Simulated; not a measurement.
SnO2: the effect of functional

Crystal: SnO2.

```
CELL_PARAMETERS angstrom
-2.00007 2.00007 5.12368
2.00007 -2.00007 5.12368
2.00007 2.00007 -5.12368
ATOMIC_POSITIONS crystal
Sn 0.00000 0.00000 0.00000
Sn 0.75000 0.25000 0.50000
O 0.54652 0.04652 0.50000
O 0.20348 0.20348 0.00000
O 0.95348 0.45348 0.50000
O 0.79652 0.79652 0.00000
```

Measurements of this composition are mostly on another form, of space group No. 136.

Alike in all runs:

- Program: an electronic-structure code
- Task: band structure
- Potentials or basis: all-electron LAPW, scalar-relativistic
- Basis error allowed: 0.002 eV/atom
- k mesh: 9 × 9 × 9
- Occupations: fermi-dirac, width 0.05 eV
- Spin: no spin polarisation

**Question.** One run gave: gap on the mesh 1.49 eV; pressure -3.8 GPa; largest force 0.19 eV/Å. Which functional did it use?
A. r2SCAN
B. LDA
C. PBEsol

**Answer.** B.

| functional | cutoff | gap on the mesh (eV) | pressure (GPa) | largest force (eV/Å) |
| --- | --- | --- | --- | --- |
| PBEsol | 379 eV (chosen from the basis error) | 1.56 | 0.6 | 0.08 |
| LDA | 379 eV (chosen from the basis error) | 1.49 | -3.8 | 0.19 |
| r2SCAN | 380 eV (chosen from the basis error) | 2.28 | -0.9 | 0.05 |

Caveats: spin-orbit coupling is left out, which moves the levels of the heavy elements.

Wall times with 6 atoms in the input: LDA band structure, 30 s; PBEsol band structure, 30 s; r2SCAN band structure, 30 s. They ran on 4 threads of Intel Xeon Platinum 8488C (Sapphire Rapids). This isn't a like-for-like benchmark. The hosts were shared, and the program was a development build.
